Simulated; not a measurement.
**Computed properties of CaSi$_{2}$**

```xyz
3
Lattice="3.8844 0.0000 0.0000 -1.9422 3.3640 0.0000 0.0000 0.0000 4.9177" Properties=species:S:1:pos:R:3 pbc="T T T"
Ca    0.0000    0.0000    0.0000
Si    1.9422    1.1213    2.8738
Si    0.0000    2.2427    2.0439
```

Atoms are numbered in the order listed.

The cell is the one relaxed in the Materials Project (mp-8372), not relaxed further here; entries there can be hypothetical.

Levels of theory: DFT, r2SCAN, all-electron LAPW, scalar-relativistic; DFT, r2SCAN, PAW with the program's default frozen-core files, scalar-relativistic.

For LAPW: a Γ-centred 11×11×8 k mesh, Fermi–Dirac smearing of 0.03 eV, basis error target 0.5 meV/atom, no spin polarisation. PAW takes a cutoff of 500 eV at this cell (files made with PBE, cores remade for this functional). The runs share mesh, smearing and spin set-up. Values come from LAPW unless marked.

| Quantity | Value |
| --- | --- |
| Band gap | none: bands cross the Fermi level, a metal |
| Stress xx, yy, zz (compression positive) | -0.05, -0.05, 0.02 GPa |
| Largest force | 0.021 eV/Å on Si2 |
| Density of states at the Fermi level (0.2 eV bin) | 0.40 states/eV per cell |
| Löwdin charges (with 0.38 e of the cell spilling out of the atomic basis, so their sizes and signs hang on that basis) | Ca1 1.58, Si2 -0.60 e |
| Bader charges (from the PAW run) | Ca1 +1.36, Si2 -0.68 e |
| Volume per atom | 144.5 bohr³ |
| Pressure at this cell | -0.03 GPa |

Of two timed runs behind this (inputs of 3 atoms), the shorter took 45 s of wall time and the longer 46 s, on one thread (processor not recorded). The program was a development build.
